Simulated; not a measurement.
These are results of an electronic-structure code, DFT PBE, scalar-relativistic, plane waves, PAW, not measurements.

Plane waves to 420 eV, a k mesh through Γ of 9×9×4 on the computed 3-atom cell and Gaussian smearing (0.02 eV); no spin polarisation.

Structure with the computed forces (eV/Å) in the last three columns:

```xyz
3
Lattice="4.3096 0.0000 0.0000 -2.1548 3.7322 0.0000 0.0000 0.0000 6.8078" Properties=species:S:1:pos:R:3:forces:R:3 pbc="T T T" pressure_GPa=0.96
Bi    0.0450    0.0000    0.0419   -0.1430    0.0050   -0.0680
Te    0.0000    2.4882    1.7764    0.1320   -0.0060    0.1200
Br    2.1548    1.2441    4.9896    0.0110    0.0010   -0.0520
```

Stress tensor (GPa, compression positive):

```
 0.97 -0.13  0.30
-0.13  0.95 -0.02
 0.30 -0.02  0.97
```

Spin–orbit coupling is left out, which can shift energies with elements as heavy as these. The cell holds layers, and where no dispersion correction was added their binding is poorly described.

The PBE single point behind this (3 atoms in its input) needed 32 s of wall time on one thread (processor not recorded). Command: `dft run input.yaml --threads 1 --pin off --max-ram 1331MiB --backend cpu --events-out ev --progress --plain --runs-dir out`. The program was a development build.
